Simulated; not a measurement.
**Charge transition levels of the As on the Te site in CdTe, term by term**

Computed with an electronic-structure code, DFT PBE, scalar-relativistic, plane waves, PAW. (420 eV cutoff, 2×2×2 k-mesh, Gaussian smearing of 0.01 eV, collinear spin in charge 0 alone)

Host crystal, relaxed:

```cif
data_structure
_symmetry_space_group_name_H-M 'P 1'
_symmetry_Int_Tables_number 1
_cell_length_a 4.6805
_cell_length_b 4.6805
_cell_length_c 4.6805
_cell_angle_alpha 60.000
_cell_angle_beta 60.000
_cell_angle_gamma 60.000
_cell_volume 72.51
loop_
_atom_site_label
_atom_site_type_symbol
_atom_site_fract_x
_atom_site_fract_y
_atom_site_fract_z
_atom_site_occupancy
Cd1 Cd 0.00000 0.00000 0.00000 1
Te1 Te 0.75000 0.75000 0.75000 1
```

The As on the Te site was set at (0.750, 0.750, 0.750) of the host cell, in a supercell of 54 sites (1958 Å³), relaxed at fixed cell in each charge q, from a start with the atoms near it displaced at random. The host's Kohn–Sham gap is 0.58 eV and its static dielectric constant 12.6 (mean). For each charge: the supercell's free energy over the neutral one with q electrons exchanged at the valence band top, F(q) − F(0) + qE_v; the image-charge term; and the term that aligns the potential far from the defect with the host's.

Spin-orbit coupling is left out, which matters for the bands and energies of heavy elements.

```json
{"q": "0", "F(q) − F(0) + qE_v (eV)": "0.000", "image charge (eV)": "0.000", "alignment (eV)": "0.000"}
{"q": "-1", "F(q) − F(0) + qE_v (eV)": "-0.032", "image charge (eV)": "0.132", "alignment (eV)": "0.055"}
```

**Question.** Add the terms and find the levels between neighbouring charges, ε(q/q′) = [A(q′) − A(q)]/(q − q′), with and without the two corrections.

**Answer.** A(q): 0.000 eV for 0, 0.155 eV for -1.
| level | corrected (eV over E_v) | uncorrected (eV) |
| --- | --- | --- |
| (0/-1) | 0.15 | -0.03 |

As a check, a point charge in a simple cubic cell of this volume has q²αe²/(2εL) = 0.130 q² eV (e² = 14.40 eV Å, α = 2.837, L = 12.51 Å); the shape of the real cell can change it somewhat. The term grows as q², so it pushes donor levels down and acceptor levels up.

**Question.** Which of these charges is lowest with the Fermi level at the valence band top, at mid-gap and at the conduction band bottom?

**Answer.** The line A(q) + qE_F that lies lowest gives the charge: 0 at E_F = 0.00 eV, -1 at E_F = 0.29 eV, -1 at E_F = 0.58 eV. In charge 0 the cell has partly filled levels, from a carrier spread over the host's bands, a defect level that the small cell broadens into a band, or a degenerate defect level, so the levels beside it are doubtful. Charges beyond those computed could lie lower near the band edges.

**Question.** The neutral defect forms at 1.49 eV with atoms taken from and returned to the elements. What are the formation energies at those three Fermi levels, and what share of sites would hold the defect at 1200 K with E_F at mid-gap, if the host still stood at that temperature?

**Answer.** E_f = E_f(0) + A(q) + qE_F = 1.49, 1.35, 1.06 eV. In the dilute limit the share is exp(−E_f/k_BT) = exp(−1.352/0.1034) = 2.1×10⁻⁶, leaving out degeneracy and vibrational entropy. Both elements stand at their elemental potentials, a limit that the host or competing compounds often put out of reach. The small cell and the narrow Kohn–Sham gap leave errors of tenths of an eV or more, which change the share by orders of magnitude.

Cost: 3 runs of about 3.8 core-hours in all, on Intel Xeon Platinum 8259CL (Skylake/Cascade Lake) (shared hosts).